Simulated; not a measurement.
# MgO: energy along a strain

MgO, Fm-3m, a = 4.254 Å. The program: PBE, PAW, 420 eV, Γ-centred 10×10×10 mesh on 2 atoms, Gaussian smearing 0.05 eV; no spin polarisation. Cell vectors (Å): 0.000 2.127 2.127; 2.127 0.000 2.127; 2.127 2.127 0.000. The cell is strained by x per cent times the pattern (0 0 1 0 0 0) in the order xx yy zz yz xz xy (engineering shears), with fractional coordinates held. y is the free energy over the start, V0 = 9.622 Å³/atom.

```tsv
x (%)	y (meV/atom)
-6.00	?
-4.50	19.70
-3.00	8.19
-1.50	1.93
0.00	0.00
1.50	1.69
3.00	6.40
4.50	13.50
5.25	17.83
6.00	22.62
```

Task: Fit y = c2 x² + c3 x³ to the other rows, get the stiffness along the pattern, and predict the missing energy.

Result: Least squares on the rows shown. y = 0.82136 x² − 0.032806 x³. The clamped-ion stiffness p·C·p = 2 × 8.214 eV × 160.2 / 9.622 Å³ = 274 GPa, which is C33 in these axes (C11 of the cubic crystal). At x = -6.00 the fit asked for gives 36.66 meV/atom. The run gave 37.43 meV/atom, so the fit is 0.77 meV/atom too low, 2.1 % of the span of the series, against an rms of 0.09 meV/atom on the fitted rows. The row lies outside the fitted range. With a term in x⁴ added, a fit to the same known rows predicts 37.30 meV/atom, so most of the miss is curvature that the known rows already hold.

Cost: 10 runs of about 0.39 core-minutes in all, on Arm Neoverse N1 (shared hosts).